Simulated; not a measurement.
LuBi under changes of volume

One of the cells (29.848 Å³/atom); the others are scaled copies at fixed shape and fractional positions:

```xyz
2
Lattice="0.0000 3.1020 3.1020 3.1020 0.0000 3.1020 3.1020 3.1020 0.0000" Properties=species:S:1:pos:R:3 pbc="T T T"
Bi    0.0000    0.0000    0.0000
Lu    3.1020    3.1020    3.1020
```

The cell comes from a database or a generator and needn't be the stable form of this composition.

| Quantity | Value |
| --- | --- |
| Program | unnamed code |
| Functional | PBEsol |
| Potentials or basis | built-in PAW |
| Cutoff | 420 eV (not typed: the program's choice for these potentials) |
| k mesh | 8 × 8 × 8 |
| Occupations | fermi-dirac, width 0.05 eV |
| Spin | no spin polarisation |

```csv
volume (Å³/atom),energy over the lowest point (meV/atom),pressure (GPa)
28.057,?,?
28.654,0.00,0.4
29.251,0.69,-0.8
29.848,5.79,-1.9
30.445,14.87,-2.9
31.042,27.50,-3.8
31.639,43.34,-4.7
```

What does the run at 28.057 Å³/atom give?

Energy over the lowest point 4.20 meV/atom; pressure 1.8 GPa.

Worked out: A Birch-Murnaghan fit of order 3 (a polynomial in V^(-2/3)) to the other rows has its minimum at 28.86 Å³/atom with B0 = V·E''(V) = 61 GPa and B' = 4.2. It gives 4.23 meV/atom at 28.057 Å³/atom, against the run's 4.20, and -dE/dV = 1.8 GPa, against 1.8.

Energies are extrapolated to zero smearing.

Caveats: the PAW data sets come from PBE, with cores solved anew for the run's functional, which leaves a small shift of forces and pressure.

Cost: 7 timed runs behind this (PBEsol single point; inputs of 2 atoms) needed 2.3 to 3.7 s of wall time each (median 2.7 s), on 2 threads of Arm Neoverse N1. Launch command: `dft run input.yaml --threads 2 --pin off --max-ram 5632MiB --backend cpu --events-out ev --progress --plain --runs-dir out`. The hosts were shared with other jobs. The program was a development build.
